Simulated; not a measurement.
MgPd3:

```
Pd Mg
1.0
    -1.98812    1.98812    3.86814
     1.98812   -1.98812    3.86814
     1.98812    1.98812   -3.86814
Pd Mg
3 1
Cartesian
  1.9881 0.0000 1.9341
  0.0000 1.9881 1.9341
  0.0000 0.0000 3.8681
  0.0000 0.0000 0.0000
```

The cell comes from a database or a generator and needn't be the stable form of this composition.

```yaml
Program: an electronic-structure code
Task: single point
Functional: PBE
Potentials_or_basis: built-in PAW
Cutoff: "420 eV (not typed: the program's choice for these potentials)"
k_mesh: 9 × 9 × 9
Occupations: fermi-dirac, width 0.05 eV
Spin: no spin polarisation
```

On this cell: pressure 3.6 GPa; largest force under 0.003 eV/Å; band gap on the k mesh none (metal or under the smearing width).

The same run follows on a disturbed copy (atoms moved at random, drawn with an rms of 0.05 Å):

```
CELL_PARAMETERS angstrom
-1.98812 1.98812 3.86814
1.98812 -1.98812 3.86814
1.98812 1.98812 -3.86814
ATOMIC_POSITIONS crystal
Pd 0.25363 0.73575 0.49761
Pd 0.76304 0.25613 0.51395
Pd 0.50703 0.51418 0.00638
Mg 0.00515 0.01090 0.01010
```

Task: What does the disturbed cell give?

Result: The energy (extrapolated to zero smearing) moves by +10.5 meV/atom; pressure 4.0 GPa; largest force 0.678 eV/Å; band gap on the k mesh none (metal or under the smearing width).

Forces in eV/Å, atoms in the order of the input:
```
Pd   0.411 -0.076  0.534
Pd  -0.170 -0.156  0.177
Pd  -0.088  0.193 -0.542
Mg  -0.153  0.039 -0.169
```

Stress tensor (GPa, compression positive):
```
 3.65  0.09  0.05
 0.09  4.29 -0.17
 0.05 -0.17  4.06
```

Of two timed runs behind this (PBE single point; inputs of 4 atoms), the shorter took 4.3 s of wall time and the longer 38 s, on 2 threads of Arm Neoverse V1. Launch command: `dft run input.yaml --threads 2 --pin off --max-ram 5120MiB --backend cpu --events-out ev --progress --plain --runs-dir out`. The hosts were shared, and the program was a development build.
